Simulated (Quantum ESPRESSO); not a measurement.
## MnPt3: equation of state with LDA

The system is MnPt3.

```xyz
4
Lattice="3.9000 0.0000 0.0000 0.0000 3.9000 0.0000 0.0000 0.0000 3.9000" Properties=species:S:1:pos:R:3 pbc="T T T"
Pt    1.9500    1.9500    0.0000
Pt    1.9500    0.0000    1.9500
Pt    0.0000    1.9500    1.9500
Mn    0.0000    0.0000    0.0000
```

```json
{"Program": "Quantum ESPRESSO 7.5", "Task": "equation of state", "Functional": "LDA", "Potentials or basis": "GBRV 1.5 LDA", "Cutoff": "612 eV", "Density cutoff": "4898 eV", "k mesh": "7 × 7 × 7", "Occupations": "fermi-dirac, width 0.05 eV", "Spin": "collinear spin, ferromagnetic start", "Starting moments": "[0.0, 0.0, 0.0, 4.0] μB", "Form of the LDA correlation": "PZ81", "Mixing beta": "0.3", "Most SCF iterations": "120", "SCF threshold": "8e-10 Ry"}
```

```
Equilibrium volume                      : 14.18 Å³/atom
Bulk modulus                            : 274 GPa
Pressure derivative of the bulk modulus : 5.2
```

Energy against volume, from the lowest point:
| volume (Å³/atom) | energy (meV/atom) |
| --- | --- |
| 13.940 | 3.29 |
| 14.237 | 0.00 |
| 14.533 | 7.00 |
| 14.830 | 23.17 |
| 15.126 | 47.33 |
| 15.423 | 78.47 |
| 15.720 | 115.78 |

All runs of the series together: 5.4 min on 2 threads of Intel(R) Xeon(R) Platinum 8259CL CPU @ 2.50GHz (Skylake/Cascade Lake), on a shared host.

Spin-orbit coupling is left out, which matters for the levels of Pt. Zero-point motion and thermal expansion aren't in these numbers.
